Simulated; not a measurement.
**FePt: a trial structure relaxed**

The task: take a trial cell of FePt to zero force and stress, then test the end with a random kick.

Program: an electronic-structure code. Level of theory: DFT PBE, scalar-relativistic, plane waves, PAW. These are calculated values, not measurements.

### Step 1. The starting structure

Symmetry: Cmmm, No. 65, orthorhombic system. The conventional cell has a = 3.016 Å, b = 4.265 Å, c = 4.265 Å, α = 90.00°, β = 90.00°, γ = 90.00°. Fe (site symmetry mmm) has 4 Pt at 2.61 Å and 4 Fe at 2.61 Å as nearest neighbours. Pt (site symmetry mmm) is surrounded by 4 Fe at 2.61 Å and 4 Pt at 2.61 Å.

As a file:

```cif
data_structure
_symmetry_space_group_name_H-M 'P 1'
_symmetry_Int_Tables_number 1
_cell_length_a 2.6118
_cell_length_b 2.6118
_cell_length_c 4.2651
_cell_angle_alpha 90.000
_cell_angle_beta 90.000
_cell_angle_gamma 109.471
_cell_volume 27.43
loop_
_atom_site_label
_atom_site_type_symbol
_atom_site_fract_x
_atom_site_fract_y
_atom_site_fract_z
_atom_site_occupancy
Fe1 Fe 0.00000 0.00000 0.00000 1
Pt1 Pt 0.50000 0.50000 0.50000 1
```

The start is an ordering of an alloy on its end members' structure types: elements ordered on the sites of the Mn type, Fe/Pt on Mn (Cmmm, No. 65).

### Step 2. The guess as it stands, on a coarse mesh

input.yaml reads:

```yaml
crystal:
  lattice:
    - [1.50794792, -2.13256041, 0.0]
    - [1.50794792, 2.13256041, 0.0]
    - [0.0, 0.0, 4.26512081]
  atoms:
    - { symbol: Fe, position: [0.0, 0.0, 0.0], spin: 4.0 }
    - { symbol: Pt, position: [0.5, 0.5, 0.5] }
basis:
  ecutwfc: 420
kpoints:
  mp_grid: { grid: [8, 8, 4] }
hamiltonian:
  xc: pbe
scf:
  occupations: { method: gaussian, width: 0.1 }
  lower_state_search: "off"
output:
  forces: true
  stress: true
  eigenvalues: true
  populations: true
magnetization:
  spin_polarized: true
```

On the command line:

```bash
$ dft run input.yaml --threads 1 --pin off --max-ram 2560MiB --backend cpu --events-out ev --progress --plain --runs-dir out
```

The session goes on with these runs: rough relaxation on the coarse mesh; full relaxation; reference for the kick test; random kick, then relaxation.

Before running it: what results should come out? Wanted: conventional cell; volume; energy over the elements; gap on the mesh; total moment.

As calculated:

| quantity | value |
| --- | --- |
| symmetry at the end (tolerance 0.05 Å) | space group P4/mmm (No. 123) |
| conventional cell | a = 2.729 Å, b = 2.729 Å, c = 3.765 Å, α = 90.00°, β = 90.00°, γ = 90.00° |
| volume | 14.02 Å³/atom |
| energy over the elements | -0.23 eV/atom |
| gap on the mesh | none (metal) |
| total moment | 3.30 μB/cell |

What this shows: The symmetry goes from space group Cmmm (No. 65) to space group P4/mmm (No. 123), and the volume per atom grows by 2.2 % from the first guess. It lies below the elements, which doesn't yet make it stable: competing phases were not computed in this session. It survived the kick, though modes of other wave vectors, which need another repeat, weren't probed. The runs treat Pt without spin-orbit coupling. Other magnetic orders were not searched. Measured lattice constant a of FePt: 3.852 Å (300 K; quoted in “Dynamical properties of ordered Fe-Pt alloys”, 2015, arxiv:1501.05550). This calculation gives 2.729 Å (-29.2 %). So large a difference can come from the functional (as between layers that it hardly binds), but also from another choice of axes, another phase or a misread value. 2 values of this kind are on record (3.852 to 3.857 Å); this one was drawn at random. That is the cell relaxed with PBE. Measured lattice constant c of FePt: 3.735 Å (300 K; powder; “Lattice constants and magnetism of L10-ordered FePt under high pressure”, 2023, arxiv:2212.12065). This calculation gives 3.765 Å (+0.8 %). 2 values of this kind are on record (3.713 to 3.735 Å); this one was drawn at random. The calculation is for a static lattice.

**Sources of the measured values.**

The phase is tetragonal, chemically ordered FePt (P4/mmm). All the samples whose order parameter S is quoted here are only partly ordered, with S about 0.6 to 0.7, whereas an ideal cell has S = 1. This matters most for the magnetic anisotropy.

For structure, the best reference is sintered bulk material with S = 0.67: powder X-ray diffraction at room temperature gives a = 3.857 Å and c = 3.735 Å [1]. These refer to the four-atom, fcc-like cell; the standard primitive cell has a smaller by √2 and the same c. Incomplete order makes c slightly larger than in a fully ordered crystal, where it is roughly 3.7 Å. A four-monolayer film on Pt(001), under CoO, has c = 3.61 ± 0.01 Å [2]. Its in-plane lattice is stretched to match Pt, so it tests only a calculation with that constraint.

Compression of the sintered material at room temperature, fitted with a third-order Birch–Murnaghan equation, gives K₀ = 231 ± 7 GPa, K′ = 4.5 ± 0.3 and V₀ = 27.64 ± 0.03 Å³ per formula unit [1]. An earlier experiment, quoted in the same paper, gave 264.1 GPa and 26.74 Å³ [1]. That volume is unusually small, about 4% below the one implied by the ambient lattice constants above, which makes the accompanying K₀ doubtful too.

Moments come from X-ray magnetic circular dichroism sum rules on a 20 nm sputtered film at room temperature. The out-of-plane effective spin moments are 2.28 μB (Fe 3d) and 0.30 μB (Pt 5d) [3]. They include the magnetic dipole term, which a calculation must add to its spin moment before comparing. The orbital moments, out-of-plane and in-plane, are 0.21 and 0.12 μB for Fe, and 0.036 and 0.043 μB for Pt [3]; the in-plane values are corrected for incomplete saturation. The source finds opposite orbital anisotropies on the two elements [3].

The same type of film, with S = 0.7, has a perpendicular anisotropy energy of 4.6 MJ/m³ after subtraction of shape anisotropy [3], or roughly 0.8 meV per formula unit. Full order would raise it.

A 50 nm epitaxial film on MgO has a room-temperature saturation magnetisation of 935 kA/m, quoted from earlier work [4]. This is low for FePt, whose bulk value is roughly 1100 kA/m; the dichroism moments above add up to a similarly low magnetisation. Neither is a good test of a calculation for the ideal crystal.

Sources

[1] "Lattice constants and magnetism of L10-ordered FePt under high pressure" (2022, arXiv:2212.12065)
[2] "Strain driven monoclinic distortion of ultrathin CoO films in CoO/Pt(001) and exchange-coupled CoO/PtFe/Pt(001) systems" (2014, arXiv:1410.6833)
[3] "Magnetic anisotropy of $L1_0$-ordered FePt thin films studied by Fe and Pt $L_{2,3}$-edges x-ray magnetic circular dichroism" (2017, arXiv:1706.08183)
[4] "Deposition and patterning of magnetic atom trap lattices in FePt films with periods down to 200nm" (2018, arXiv:1805.00376)

From “Dynamical properties of ordered Fe-Pt alloys”, 2015, arxiv:1501.05550, for a bulk crystal of FePt at 300 K: lattice constant a 3.852 Å.

“Lattice constants and magnetism of L10-ordered FePt under high pressure”, 2023, arxiv:2212.12065 reports, for a powder of FePt at 300 K: lattice constant c 3.735 Å.

Wall-clock times with 2 to 4 atoms in the input, where recorded: PBE single point (2 runs), 4.2 to 21 s each; PBE cell relaxation (3 runs), 44 s to 4.1 min each. They ran on one thread of Intel Xeon Platinum 8488C (Sapphire Rapids). The times give a sense of scale, and aren't a controlled comparison. The hosts were shared, so the times are rough. The program was a development build.
